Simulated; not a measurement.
# Si3N4: what each run costs

Cell: 28 atoms, space group P31c, a = 7.791 Å, b = 7.791 Å, c = 5.649 Å, α = 90.00°, β = 90.00°, γ = 120.00°.

All runs are DFT with the program on 1 thread of Arm Neoverse V1 (aarch64; 8 cores open to the job, memory cap 2.5 GiB, no GPU), a shared host.

Question: Rank the runs by wall time, shortest first.
A. relaxation of the ions, PBE, 420 eV, 4×4×5 k-points, smearing 0.02 eV
B. single point, PBE, 420 eV, 4×4×5 k-points, smearing 0.02 eV
C. single point at relaxed positions, r2SCAN, 500 eV, 4×4×5 k-points, smearing 0.02 eV

Answer: B (71 s, 0.64 GiB), C (2.5 min, 1.2 GiB), A (4.2 min, 0.72 GiB).
